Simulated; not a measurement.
## CdS with a Cd vacancy: Gradients around a point defect

Defect: a Cd vacancy, cell charge -2, 31 atoms; a supercell of CdS (wurtzite type, P6_3mc) built from a structure deposited in the COD, with all atoms left at the host's positions.

Space group P3m1 (No. 156); a = 8.3000, c = 13.4740 Å, γ = 120.00°.

| site | Wyckoff | site symmetry | x | y | z |
| --- | --- | --- | --- | --- | --- |
| Cd1 | 1a | 3m. | 0.0000 | 0.0000 | 0.5000 |
| Cd2 | 3d | .m. | 0.0000 | 0.5000 | 0.0000 |
| Cd3 | 3d | .m. | 0.0000 | 0.5000 | 0.5000 |
| Cd8 | 3d | .m. | 0.1667 | 0.8333 | 0.2500 |
| Cd9 | 3d | .m. | 0.1667 | 0.8333 | 0.7500 |
| Cd14 | 1c | 3m. | 0.6667 | 0.3333 | 0.2500 |
| Cd15 | 1c | 3m. | 0.6667 | 0.3333 | 0.7500 |
| S16 | 1a | 3m. | 0.0000 | 0.0000 | 0.1875 |
| S17 | 1a | 3m. | 0.0000 | 0.0000 | 0.6875 |
| S18 | 3d | .m. | 0.0000 | 0.5000 | 0.1875 |
| S19 | 3d | .m. | 0.0000 | 0.5000 | 0.6875 |
| S24 | 3d | .m. | 0.1667 | 0.8333 | 0.4375 |
| S25 | 3d | .m. | 0.1667 | 0.8333 | 0.9375 |
| S30 | 1c | 3m. | 0.6667 | 0.3333 | 0.4375 |
| S31 | 1c | 3m. | 0.6667 | 0.3333 | 0.9375 |

One atom of each set is listed.

The vacancy sits at fractional position (0.0000, 0.0000, 0.0000).

Computed with an electronic-structure code: DFT, PBE, plane waves and PAW, scalar-relativistic, 420 eV cutoff, Γ-centred 3×3×2 k-points, Fermi–Dirac smearing 0.01 eV, cell charge -2.

C_Q = eQV_zz/h, which is 24.18 MHz for Q = 1 b and V_zz = 10²¹ V/m²; η = (V_xx − V_yy)/V_zz.

Moments used: Q(33S) = -69.40 mb. A dash for C_Q marks nuclei without such a moment.

The last gradient column comes from a run on the pure host: its own cell of 4 atoms at the same lattice, PBE, 9×9×5 k-points, atoms as given. Small differences can come from the two k-meshes.

Q: What gradients do the nuclei at and around the defect feel?

A: The run is not spin-polarised.

```tsv
site	atoms alike	distance (Å)	V_zz (10²¹ V/m²)	η	C_Q (MHz)	V_zz (η) in the pure host
S16	1	2.53	-8.01	0.00	13.4	0.11 (0.00)
S25	3	2.54	-10.61	0.28	17.8	0.11 (0.00)
Cd8	3	4.13	-2.89	0.28	–	-0.38 (0.00)
Cd9	3	4.13	-4.47	0.19	–	-0.38 (0.00)
Cd2	3	4.15	3.91	0.41	–	-0.38 (0.00)
S17	1	4.21	0.53	0.00	-0.887	0.11 (0.00)
S18	3	4.86	1.18	0.24	-1.98	0.11 (0.00)
S31	1	4.87	2.67	0.00	-4.48	0.11 (0.00)
Cd14	1	5.86	1.09	0.00	–	-0.38 (0.00)
Cd15	1	5.86	-1.77	0.00	–	-0.38 (0.00)
S19	3	5.91	0.93	0.37	-1.56	0.11 (0.00)
S24	3	6.36	-1.33	0.29	2.24	0.11 (0.00)
S30	1	7.60	-0.66	0.00	1.10	0.11 (0.00)
Cd3	3	7.91	-1.41	0.24	–	-0.38 (0.00)
```

The nearest sites are listed, then the nearest (where missing) and the farthest of each element: 14 of 15 sites, with |V_zz| up to 1.84 on the others.

Against the pure host, among the host's own atoms, the gradient tensor moves most on S25 at 2.54 Å, by 10.56 along its most changed direction (V_zz from 0.11 to -10.61, now along another axis); on Cd3, the farthest listed (7.91 Å), it moves by 1.04. On S25, Cd8 and S18 the largest value lies along another axis than in the host, so the two V_zz can't be compared directly. On S16, Cd14, S24 and S30 the defect's part outweighs the host's, and V_zz turns sign along the same axis.

The defect repeats with the cell of 31 atoms, so it feels its images. Cd2, S18, S31, Cd14, Cd15, S19 and S30 and others lie about as near to a second image as to the first, so V_zz and η there (zeros too) aren't those beside a lone defect. A uniform background compensates the cell's charge. Without spin–orbit coupling (the program notes it for Cd) the gradients can shift by some per cent, and by up to a factor of two as the program warns. With a gap of 0.3 eV on this mesh, small gradients can still move by 0.1 × 10²¹ V/m² or more as the k-mesh gets denser. The neighbours have not yet relaxed around the defect (largest force 0.90 eV/Å), and relaxing can change the values around it severalfold.

Of two timed runs behind this (inputs of 4 to 31 atoms), the shorter took 26 s of wall time and the longer 57 s, on 1 to 4 threads of Arm Neoverse N1 or Arm Neoverse V1. Launch command of the longer: `dft run input.yaml --threads 4 --pin off --max-ram 8192MiB --backend cpu --events-out ev --progress --plain --runs-dir out`. The machines were shared with other jobs. The program was a development build.
